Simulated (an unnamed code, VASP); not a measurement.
Al3Cu2 in VASP and in the unnamed code

```xyz
5
Lattice="4.1191 0.0000 0.0000 -2.0595 3.5672 0.0000 0.0000 0.0000 5.0258" Properties=species:S:1:pos:R:3 pbc="T T T"
Cu    2.0595    1.1891    0.8066
Cu    0.0000    2.3781    4.2193
Al    2.0595    1.1891    3.2672
Al    0.0000    2.3781    1.7587
Al    0.0000    0.0000    0.0000
```

Change from the starting cell: volume scaled by 1.02.

Alike in both runs: task single point; functional PBE; k mesh 8 × 8 × 6; occupations fermi-dirac, width 0.05 eV; no spin polarisation.

|  | VASP | unnamed code |
| --- | --- | --- |
| version | VASP 6.6.1 | unnamed code |
| potentials or method | VASP PAW PBE potentials, release 64 (Cu, Al) | unnamed-code PAW |
| plane-wave cutoff (eV) | 520 | 420 |
| valence electrons in the cell | 31 | 47 |

The unnamed code gave:

* gap on the k mesh at the Fermi level (eV): none
* pressure (GPa): 1.6
* largest component of the traceless stress (GPa): 0.22
* rms of the force components (eV/Å): 0.030

**Question.** Which values does VASP return?

**Answer.** gap on the k mesh at the Fermi level (eV): none; pressure (GPa): 1.8; largest component of the traceless stress (GPa): 0.23; rms of the force components (eV/Å): 0.032.

Atom by atom the forces differ by 0.002 eV/Å (rms over components). A gap of «none» marks a metal or a gap that the smearing closes. The two sets of potentials don't hold the same shells in valence.

How long it took:

- unnamed code: 3.2 s of wall time on 2 threads of an Intel Xeon 6975P-C (Granite Rapids), started by `dft run input.yaml --threads 2 --pin off --max-ram 5120MiB --backend cpu --events-out ev --progress --plain --runs-dir out`.

Each run was timed once on a shared host, so it is rough. A run may also have computed things that aren't shown. The unnamed code was a development build.
